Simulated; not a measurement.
# PdPt (R-3m): reference runs

Reference runs on PdPt: the cell as given and a disturbed copy.

All numbers are computed with an electronic-structure code; they aren't measurements. Logs are shortened: lines on timing, memory, paths and dates and some standing lists are left out, and cuts for length are marked.

## (1) Starting point

Symmetry: R-3m, No. 166, trigonal system. Conventional cell: a = 2.767 Å, b = 2.767 Å, c = 13.681 Å, α = 90.00°, β = 90.00°, γ = 120.00°. Around Pt (site symmetry -3m) lie 6 Pt at 2.77 Å and 6 Pd at 2.78 Å. Around Pd (site symmetry -3m) lie 6 Pd at 2.77 Å and 6 Pt at 2.78 Å.

The cell comes from a database or a generator and needn't be the stable form of this composition.

## (2) Single point, PBE

The input, input.yaml:

```yaml
crystal:
  lattice:
    - [1.3834012978, 0.7987071117, 4.5603668681]
    - [-1.3834012978, 0.7987071117, 4.5603668681]
    - [0.0, -1.5974142234, 4.5603668681]
  atoms:
    - { symbol: Pt, position: [0.5, 0.5, 0.5] }
    - { symbol: Pd, position: [0.0, 0.0, 0.0] }
hamiltonian:
  xc: pbe
  pseudopotentials: { kind: paw }
kpoints:
  mp_grid: { grid: [11, 11, 11] }
scf:
  occupations: { method: fermi_dirac, width: 0.05 }
output:
  forces: true
  stress: true
  eigenvalues: true
  write_density: true
  write_potential: true
  elf: true
  volumetric_format: npy
```

Potentials or basis: built-in PAW.

The run is started by

```sh
> dft run input.yaml --threads 2 --pin off --max-ram 5120MiB --backend cpu --events-out ev --progress --plain --runs-dir out
```

What it wrote:

```text
Warning: RAYON_NUM_THREADS=2 ignored (pool sized by the plan → 2); use --threads N
basis.fft_grid_basis auto: the FFT boxes are laid along the combinations [[1, -1, 0], [0, 1, 0], [0, -1, 1]] of the cell's own vectors, 2.767, 4.832 and 2.767 Å long. The dense box has 20×36×20 points. Along the cell's own vectors, as sized, it would have 36×36×36, 3.24 times as many. Of the 12 symmetry operations that the crystal satisfies within crystal.symmetry.tolerance (time reversal apart; of a slab, those that keep its plane) the dense box along the cell's own vectors carries 12, and the one as laid loses 8 of those. basis.fft_grid_basis: typed keeps the cell's own vectors: state it where this run's energies or levels are differenced outside the engine with another run's, or held beside a run that keeps those vectors. Those combinations have planes normal to reciprocal vector 3, as the cell's own vectors have. Each planar average written beside output.write_density, output.write_potential has a row for each plane of the box: 20. The volumetric files lie along those combinations, not along the cell's own vectors: a cube or XSF file states them, and fields.json those of NumPy files.
Engine: dft, x86_64-unknown-linux-gnu
Pseudopotentials: kind: paw
Pseudopotential: Pt, paw, valence charge 18, recommended cutoff 420 eV (normal), Pt.paw
Pseudopotential: Pd, paw, valence charge 18, recommended cutoff 420 eV (normal), Pd.paw
Functional definition: PBE
  parameter kappa = 0.804
  parameter beta = 0.06672455060314922
  exchange = pbe_x(kappa = kappa, mu = beta*pi^2/3)
  correlation = pbe_c(beta = beta)
Crystal: 2 atoms, lattice volume = 30.233 Å³
Basis set: ecut = 420 eV, 591 PW (Γ), FFT grids on a1−a2, a2, −a2+a3, exchange–correlation on 40×72×40 points (8 copies of the dense FFT grid, shifted against one another)
Bands: 22, of which v1, the nominal top of the filled ones, is band 18 counted from 1 (17 counted from 0)
Symmetry: 12 space group operations
Space group: R-3m (ITA 166), of the structure as read, at distance tolerance 3.1e-5 Å
k-points: 146 of 1331
Non-local potential: Pt, projectors of the file, l = 0: 3, l = 1: 2, l = 2: 2, l = 3: 1
Non-local potential: Pd, projectors of the file, l = 0: 2, l = 1: 2, l = 2: 2, l = 3: 1
PAW form: soft (Blöchl's): semilocal exchange-correlation on the pseudo side does not see the compensation charge
PAW one-centre angular grid: Pt, 590 points (default); XC on 64 Gauss nodes
PAW one-centre angular grid: Pd, 590 points (default); XC on 64 Gauss nodes
Initial density: superposition of atomic densities (neutral atoms: chi_scale 0, normalization atom), corrected by the library's trained network
Initial wavefunctions: pseudopotential atomic-orbital guess
Functional: x = pbe(κ = 0.804, μ = 0.2195149727645171), c = pbe(β = 0.06672455060314922)
SCF iter   1: F=—  HF=-19495.937605 eV  |F-HF|=—  |Δ(HF+E_count)|=         —  Δρ=5.07e-3  dr2=2.15e-3  ethr=1.77e-3  ⟨swp⟩=5.6  Hψ=13296  notcnv=0
preconditioner: auto → Kerker (q_TF=auto, 2.809 Å⁻¹)  [metal: Δε(μ)=0.004 eV  Ē_g=9.414 eV  σ=0.050 eV  W_gap=0.02  n_scr=16 (ndim 8)  ℏωp=30.2 eV  f_vac=0.000  D(μ)=4.38/eV (n_scr^D=60)]
SCF iter   2: F=—  HF=-19495.938908 eV  |F-HF|=—  |Δ(HF+E_count)|=   1.30e-3  Δρ=2.59e-3  dr2=6.38e-4  ethr=5.98e-6  ⟨swp⟩=1.8  Hψ=5161  notcnv=0
SCF iter   3: F=—  HF=-19495.939036 eV  |F-HF|=—  |Δ(HF+E_count)|=   1.28e-4  Δρ=2.70e-4  dr2=1.49e-5  ethr=1.77e-6  ⟨swp⟩=2.3  Hψ=4686  notcnv=0
SCF iter   4: F=—  HF=-19495.939035 eV  |F-HF|=—  |Δ(HF+E_count)|=   4.49e-7  Δρ=6.25e-5  dr2=2.39e-6  ethr=4.15e-8  ⟨swp⟩=2.0  Hψ=4921  notcnv=0
SCF iter   5: F=—  HF=-19495.939035 eV  |F-HF|=—  |Δ(HF+E_count)|=   2.17e-7  Δρ=2.25e-5  dr2=2.01e-7  ethr=6.65e-9  ⟨swp⟩=1.0  Hψ=3212  notcnv=0
SCF iter   6: F=-19495.939035 eV  HF=-19495.939035 eV  |F-HF|=1.43e-8  |Δ(HF+E_count)|=   1.27e-8  Δρ=6.32e-6  dr2=1.85e-8  ethr=2.78e-10  ⟨swp⟩=7.0  Hψ=17755  notcnv=0
SCF 1 converged in 6 iterations: F = -19495.939035 eV  dr2 = 1.85e-8
SCF converged after 6 iterations
Free energy (F): -19495.939035 eV
Harris-Foulkes:  -19495.939035 eV  (|F-HF|=1.43e-8)
Internal energy: -19495.903230 eV  (E = F + TS)
E sigma→0 (E₀):  -19495.921132 eV
Entropy (-TS):   -0.035805 eV (-17.903 meV/atom)
Fermi energy:    21.184523 eV
--- Per-component energies (eV) ---
  E_band       = -276.804249
  E_kinetic    = 1150.960433
  E_local      = -3246.212338  (includes V_loc(G=0)·N_el)
  E_nonlocal   = 416.822353
  E_hartree    = 1267.050595
  E_xc         = -430.645868
  E_vxc        = -514.740063  (∫ρ·V_xc dr)
  E_paw        = -13204.099322  (= ΣΔE_a)
  E_vpaw       = -617.734499  (= ΣTr[D̂ρ^β])
  E_aug_tail   = 0.000405  (compensation charges beyond the density's cutoff)
  E_ewald      = -5449.779487
  E_smearing   = -0.035805  (= −TS)
  E_closure    = -0.000000  (closes the sum)
  Σ components = -19495.939035   (vs F -19495.939035, Δ=0.00e0)
--- Forces (eV/Å), atoms counted from 1 ---
  atom   1  Pt     0.00000000     0.00000000    -0.00000000
  atom   2  Pd    -0.00000000     0.00000000     0.00000000
  max |Σ_I F_I| component: 6.78e-29 eV/Å
--- Stress (GPa, compression-positive) ---
        4.880121       0.000000       0.000000
        0.000000       4.880121      -0.000000
       -0.000000      -0.000000       3.290263
  P = ⅓ Tr σ = 4.3502 GPa (43.502 kbar)
--- Band table (eV; the first three rows and the last of 146) ---
  k-point 0: bands = ["-77.1146", "-62.9786", "-31.2898", "-31.1748", "-31.1748", "-28.7504", "-28.5221", "-28.5221", "12.3576", "15.1914", "17.7164", "17.7164", "17.9708", "18.2204", "18.2204", "19.8267", "19.8267", "21.2082", "21.2082", "21.4459", "27.6588", "36.2926"]
  k-point 1: bands = ["-77.1128", "-62.9760", "-31.2849", "-31.2045", "-31.1821", "-28.7488", "-28.5461", "-28.5280", "12.6591", "15.4095", "17.5499", "17.9106", "18.0235", "18.1264", "18.3479", "19.6813", "19.8371", "19.8610", "21.1211", "23.0525", "27.6838", "36.6911"]
  k-point 2: bands = ["-77.1080", "-62.9688", "-31.2836", "-31.2717", "-31.2016", "-28.7445", "-28.6099", "-28.5437", "13.4948", "15.9636", "17.1900", "17.6386", "18.3863", "18.3992", "18.7161", "18.7206", "19.3831", "20.0130", "20.8944", "24.7254", "27.9904", "36.1405"]
  k-point 145: bands = ["-77.1128", "-62.9760", "-31.2717", "-31.2047", "-31.1819", "-28.7659", "-28.5459", "-28.5284", "13.6907", "15.7687", "17.3388", "17.5296", "18.0795", "18.2080", "18.5609", "18.7608", "19.6223", "19.8040", "20.3577", "20.6792", "34.6021", "35.5083"]
```

It took 3.4 s on 2 threads of Intel Xeon at 2.70GHz, shared host; peak memory 0.4 GiB.

What came out:

- Free energy: -19495.9390 eV
- Pressure: 4.4 GPa
- Band gap on the k mesh: none (metal or under the smearing width)

Spin-orbit coupling is left out, which matters for the levels of Pt.

## (3) Single point, PBE (atoms moved at random, drawn with an rms of 0.05 Å)

Changes to input.yaml since step 2:

```diff
@@ -6,4 +6,4 @@
   atoms:
-    - { symbol: Pt, position: [0.5, 0.5, 0.5] }
-    - { symbol: Pd, position: [0.0, 0.0, 0.0] }
+    - { symbol: Pt, position: [0.501491, 0.499101, 0.504946] }
+    - { symbol: Pd, position: [-0.012713, 0.01005, 0.003389] }
 hamiltonian:
@@ -19,5 +19 @@
   eigenvalues: true
-  write_density: true
-  write_potential: true
-  elf: true
-  volumetric_format: npy
```

Potentials or basis: built-in PAW.

The run is started by

```sh
> dft run input.yaml --threads 2 --pin off --max-ram 5120MiB --backend cpu --events-out ev --progress --plain --runs-dir out
```

It took 16 s on 2 threads of Intel Xeon at 2.70GHz, shared host; peak memory 0.7 GiB.

The run converged. Its results:

* Free energy: -19495.9347 eV
* Pressure: 4.4 GPa
* Largest force: 0.269 eV/Å
* Band gap on the k mesh: none (metal or under the smearing width)

Forces on the atoms (eV/Å):
```
Pt  -0.091  0.000 -0.253
Pd   0.091  0.000  0.253
```

Stress tensor (GPa, compression positive):
```
 4.93 -0.04  0.06
-0.04  4.93 -0.03
 0.06 -0.03  3.47
```

Levels at points of the mesh, in eV from the Fermi level:
```tsv
k point	band 15	band 16	band 17	band 18	band 19	band 20	band 21	band 22
(0.00, 0.00, 0.00)	-2.96	-1.36	-1.36	0.02	0.02	0.26	6.47	15.11
```
